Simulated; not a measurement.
## How TaRu stores the work of compression

Theory: DFT PBEsol, scalar-relativistic, plane waves, PAW. (420 eV cutoff, 14×14×14 k-mesh, Gaussian smearing of 0.10 eV, no spin polarisation)

Starting point, cell and atoms relaxed:

```
CELL_PARAMETERS angstrom
3.13981 0.00000 0.00000
0.00000 3.13981 0.00000
0.00000 0.00000 3.13981
ATOMIC_POSITIONS crystal
Ta 0.50000 0.50000 0.50000
Ru 0.00000 0.00000 0.00000
```

Cell and atoms were relaxed at each target pressure within the start's symmetry (Pm-3m), at zero temperature; other phases can be more stable under pressure. H = E + PV with P the target; E is the free energy at the smearing used, whose derivative the pressure is, per atom and counted from zero pressure.

Spin–orbit coupling is left out, which can shift energies with elements as heavy as these.

| P (GPa) | V (Å³/atom) | E − E0 (meV) | H − H0 (meV) |
| --- | --- | --- | --- |
| 0 | 15.477 | 0.0 | 0.0 |
| 3 | 15.310 | 1.5 | 288.2 |
| 8 | 15.051 | 10.4 | 761.9 |
| 15 | 14.723 | 33.8 | 1412.2 |
| 30 | 14.125 | 116.8 | 2761.7 |
| 60 | 13.209 | 369.5 | 5316.3 |

Problem. Thermodynamics gives dH/dP = V along a relaxed path. Integrate V over P by the trapezoid rule and compare with the computed enthalpies.

Solution. With 1 eV/Å³ = 160.22 GPa, each step adds the mean volume times ΔP / 160.22:
| P (GPa) | ∫V dP (meV) | H − H0 (meV) | difference (meV) |
| --- | --- | --- | --- |
| 3 | 288.2 | 288.2 | 0.0 |
| 8 | 762.0 | 761.9 | 0.1 |
| 15 | 1412.4 | 1412.2 | 0.2 |
| 30 | 2762.9 | 2761.7 | 1.2 |
| 60 | 5322.0 | 5316.3 | 5.8 |

V(P) curves upward, so the trapezoid rule runs high; integrating a smooth curve through the same points puts that excess at about 5.7 meV at 60 GPa, against the 5.8 meV found.

Problem. At 60 GPa, how much of the enthalpy change is stored energy and how much is the PV term?

Solution. E rises by 369 meV/atom and PV is 60 × 13.209 / 160.22 = 4947 meV/atom, so PV makes 93 % of ΔH. So between rival structures at high pressure a small difference in volume can outweigh the difference in energy: 1 % of this volume is worth 49.5 meV/atom at this pressure.

Problem. What bulk modulus do the lowest pressures give?

Solution. From the pressures that the runs reached, -3.00 GPa (15.653 Å³) and 2.99 GPa (15.310 Å³), B = −ΔP/Δln V = 5.99 / 0.0221 = 271 GPa, a mean over that range.

Cost: 7 of the runs behind this (inputs of 2 atoms) needed 7.7 to 14 s of wall time each (median 12 s), on one thread of Intel Xeon 6975P-C (Granite Rapids), where recorded. For example: PBEsol cell relaxation, 7.7 s. Some hosts were shared with other jobs. The program was a development build.
